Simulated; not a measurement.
# Ga2O3: lattice vibrations and screening

Aim: for Ga2O3, relax the cell, relax to small forces and stress and get the zone-centre modes.

The COD cell was measured well above room temperature, so it is larger than a cold one.

Computed with an electronic-structure code (DFT PBE, scalar-relativistic, plane waves, PAW, unless a step's input says otherwise).

**1. The structure to begin with**

Symmetry: R-3c, No. 167, trigonal system. Conventional cell: a = 4.999 Å, b = 4.999 Å, c = 13.501 Å, α = 90.00°, β = 90.00°, γ = 120.00°. Ga (site symmetry 3) is surrounded by 6 O at 1.93 to 2.08 Å. Around O (site symmetry 2) lie 4 Ga at 1.93 to 2.08 Å.

As a file:

```cif
data_structure
_symmetry_space_group_name_H-M 'P 1'
_symmetry_Int_Tables_number 1
_cell_length_a 5.3464
_cell_length_b 5.3464
_cell_length_c 5.3464
_cell_angle_alpha 55.751
_cell_angle_beta 55.751
_cell_angle_gamma 55.751
_cell_volume 97.41
loop_
_atom_site_label
_atom_site_type_symbol
_atom_site_fract_x
_atom_site_fract_y
_atom_site_fract_z
_atom_site_occupancy
Ga1 Ga 0.35596 0.35596 0.35596 1
Ga2 Ga 0.14404 0.14404 0.14404 1
Ga3 Ga 0.64404 0.64404 0.64404 1
Ga4 Ga 0.85596 0.85596 0.85596 1
O1 O 0.55260 0.94740 0.25000 1
O2 O 0.25000 0.55260 0.94740 1
O3 O 0.94740 0.25000 0.55260 1
O4 O 0.44740 0.05260 0.75000 1
O5 O 0.75000 0.44740 0.05260 1
O6 O 0.05260 0.75000 0.44740 1
```

The structure comes from the Crystallography Open Database.

(A quick probe on a coarse mesh, which set the mesh and smearing, is not shown.)

**3. Relaxing cell and atoms**

Contents of input.yaml:

```yaml
crystal:
  lattice:
    - [2.499725, 1.4432169017, 4.5003166667]
    - [-2.499725, 1.4432169017, 4.5003166667]
    - [0.0, -2.8864338033, 4.5003166667]
  atoms:
    - { symbol: Ga, position: [0.35596, 0.35596, 0.35596] }
    - { symbol: Ga, position: [0.14404, 0.14404, 0.14404] }
    - { symbol: Ga, position: [0.64404, 0.64404, 0.64404] }
    - { symbol: Ga, position: [0.85596, 0.85596, 0.85596] }
    - { symbol: O, position: [0.5526, 0.9474, 0.25] }
    - { symbol: O, position: [0.25, 0.5526, 0.9474] }
    - { symbol: O, position: [0.9474, 0.25, 0.5526] }
    - { symbol: O, position: [0.4474, 0.0526, 0.75] }
    - { symbol: O, position: [0.75, 0.4474, 0.0526] }
    - { symbol: O, position: [0.0526, 0.75, 0.4474] }
basis:
  ecutwfc: 420
kpoints:
  mp_grid: { grid: [3, 3, 3] }
hamiltonian:
  xc: pbe
scf:
  occupations: { method: gaussian, width: 0.02 }
output:
  forces: true
  stress: true
  eigenvalues: true
  write_density: true
  write_potential: true
  elf: true
  volumetric_format: npy
relax:
  adjacent_minimum: "off"
  f_tol: 0.005
  max_steps: 80
  cell: { stress_tol: 0.05 }
```

Launch:

```sh
$ dft run input.yaml --threads 1 --pin off --max-ram 2560MiB --backend cpu --events-out ev --progress --plain --runs-dir out
```

Further runs follow: relaxation repeated from the new cell; tight relaxation for the response runs; zone-centre modes.

**Question.** What will these runs give? Wanted: relaxed cell; volume; formation energy; optical modes at Γ; ε∞, principal values; ε0 with the ions free; mean Born charges; LO modes for q along z.

As calculated:

| quantity | value |
| --- | --- |
| relaxed cell (conventional) | a = 5.057 Å, b = 5.057 Å, c = 13.621 Å, α = 90.00°, β = 90.00°, γ = 120.00° |
| space group (0.01 Å) | R-3c (No. 167) |
| volume | 10.06 Å³/atom |
| formation energy (elements from runs with the same settings, not shown) | -1.79 eV/atom |
| optical modes at Γ (without the LO field) | 143 to 648 cm⁻¹ |
| ε∞, principal values | 4.44, 4.56, 4.56 |
| ε0 with the ions free | 14.0, 14.0, 21.1 |
| mean Born charges | Ga +3.32, O -2.22 e |
| LO modes for q along z | 420, 643 cm⁻¹ |

What this shows: The cell grew by 3.2 % in volume on relaxing. PBE usually gives cells somewhat too large. Against the measured lattice constant a of Ga2O3, 4.982 Å (a printed reference work, monograph), the calculated 5.057 Å is off by +1.5 %. Against the measured lattice constant c of Ga2O3, 13.433 Å (a printed reference work, monograph), the calculated 13.621 Å is off by +1.4 %. That is the cell relaxed with PBE, without thermal expansion or zero-point motion. No zone-centre mode is imaginary. That tests stability at Γ alone. The ions give 72 % of the static dielectric constant, most of it from the mode at 249 cm⁻¹. By the run's own warning the mesh is too coarse for the force constants and what follows from them.

**Sources of the measured values.**

In corundum-type α-Ga₂O₃ each Ga atom is bonded to six O atoms, in octahedra that share faces along the threefold c axis, so the optical response is uniaxial and differs for fields along and across c.

The difference is small below the gap. Room-temperature ellipsometry on a relaxed 51.8 nm film on m-plane sapphire, extrapolated to zero photon energy, gives ε∞ = 3.86 across c and 3.76 along it [2]. These are electronic constants, without the lattice contribution. The same film is uniaxial negative, with a birefringence of about 0.02 [2]. Relaxed films about 30 nm thick on c-plane sapphire have refractive indices of 1.95 to 2 at 632.8 nm, from a Cauchy model [5].

At the absorption edge both polarisations begin to absorb at about the same photon energy, although the fitted band-to-band transitions differ. A critical-point model of the 51.8 nm film puts the lowest direct transition at 5.46 ± 0.06 eV across c and 5.62 ± 0.02 eV along c, with a second transition across c at 6.041 ± 0.005 eV [2]. Earlier ellipsometry on an r-plane film, quoted in the same paper, has the opposite order, 5.62 eV across and 5.58 eV along c [2]. The treatment of excitons may explain the change of order: the earlier analysis found an exciton binding energy of 38 meV for both directions [2], whereas the newer one finds 7 meV across c and 178 meV along c, the latter at a saddle point [2]. The 7 meV is well below the uncertainty of the transition energy itself.

Tauc plots give a direct gap of about 5.4 eV for a relaxed film on m-plane sapphire [3]. For a 163 nm film on c-plane sapphire they give an excitonic edge at 5.3 eV and a band-to-band edge at 5.6 eV [1]. Photoresponse peaks of a detector made on the latter film imply an exciton binding energy of 114 meV [1], but its two Tauc edges lie 0.3 eV apart, so this binding energy is only indicative.

All these gaps are direct; calculations make the fundamental gap slightly indirect. Zero-point and thermal vibrations lower the measured transitions relative to a static lattice, and excitons lower the absorption onset further.

The conduction band is nearly isotropic: infrared ellipsometry on m-plane films, quoted from earlier work, gives electron masses of 0.297 ± 0.010 mₑ across c and 0.316 ± 0.007 mₑ along c [2].

Raman lines of the 163 nm film lie at 216 cm⁻¹ (A1g, opposed Ga motion along c) and 430 cm⁻¹ (Eg, O motion across c) [1]; both are weak, and the second may overlap a line of the sapphire substrate.

The dense corundum packing is favoured by pressure. Mn⁴⁺-doped β-Ga₂O₃ powder converts to the α form at 19 GPa or above [4]. This is a threshold on compression; the equilibrium pressure of this sluggish transformation is lower.

Sources

[1] "Optical properties of mist CVD grown $\alpha$-Ga$_2$O$_3$" (2019, arXiv:1907.13072)
[2] "Anisotropic dielectric functions, band-to-band transitions, and critical points in {\alpha}-Ga2O3" (2021, arXiv:2101.06595)
[3] "Crystal orientation dictated epitaxy of ultrawide bandgap 5.4-8.6 eV $\alpha$-(AlGa)$_2$O$_3$ on m-plane sapphire" (2020, arXiv:2007.03415)
[4] "Chemical Tuning, Pressure, and Temperature Behavior of Mn4+ Photoluminescence in Ga2O3–Al2O3 Alloys" (2022, doi:10.1021/acs.inorgchem.2c02807)
[5] "Low temperature growth and optical properties of {\alpha}-Ga2O3 deposited on sapphire by plasma enhanced atomic layer deposition" (2019, arXiv:1908.06914)

From a printed reference work, monograph, for a bulk crystal of Ga2O3: lattice constant a 4.982 Å; lattice constant c 13.433 Å.

Wall-clock times: PBE cell relaxation (3 runs, 10 atoms), 8.6 to 26 s each; PBE single point (10 atoms), 11 s; PBE phonon run, 3.3 min. They ran on one thread of Intel Xeon at 2.7 GHz. This isn't a like-for-like benchmark. The hosts were shared, so the times are rough. The program was a development build.
